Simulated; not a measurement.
# TiPd: two-dimensional strain map

These are results of an electronic-structure code, DFT PBE, scalar-relativistic, plane waves, PAW, not measurements. Cutoff 420 eV, Γ-centred 16×16×16 k-points, Gaussian smearing of 0.15 eV. No spin polarisation. Energies are free energies at this smearing, counted from the undisturbed cell; pressure is positive in compression.

Zero of the scan (as given, not relaxed at this level; it stands at -0.5 GPa, and it needn't be the usual structure):

```
Ti Pd
1.0
     3.18000    0.00000    0.00000
     0.00000    3.18000    0.00000
     0.00000    0.00000    3.18000
Ti Pd
1 1
Cartesian
  1.5900 1.5900 1.5900
  0.0000 0.0000 0.0000
```

The cell is strained by p along both x and y and by q along z, fractional coordinates fixed. Points are written (p, q).

Energy above the undisturbed cell in meV/atom (a dash: not computed):

```
 p \ q  -0.050  -0.025  0.000  0.025  0.050
-0.050   194.8   128.8   76.2   36.3    7.6
-0.025    78.3       –   16.4      –   -5.4
 0.000    13.6       –    0.0      –   18.0
 0.050     8.8       –   69.1      –  149.8
```

Pressure in GPa:

| p \ q | -0.050 | -0.025 | 0.000 | 0.025 | 0.050 |
| --- | --- | --- | --- | --- | --- |
| -0.050 | 32.0 | 24.9 | 18.5 | 12.9 | 7.9 |
| -0.025 | 18.6 | – | 7.9 | – | -0.6 |
| 0.000 | 7.9 | – | -0.5 | – | -7.2 |
| 0.050 | -7.1 | – | -12.3 | – | -16.1 |

Timing: 14 of the runs behind this (PBE single point; inputs of 2 atoms) took 1.8 to 5.7 s of wall time each (median 4.1 s), on one thread (processor not recorded). The program was a development build.
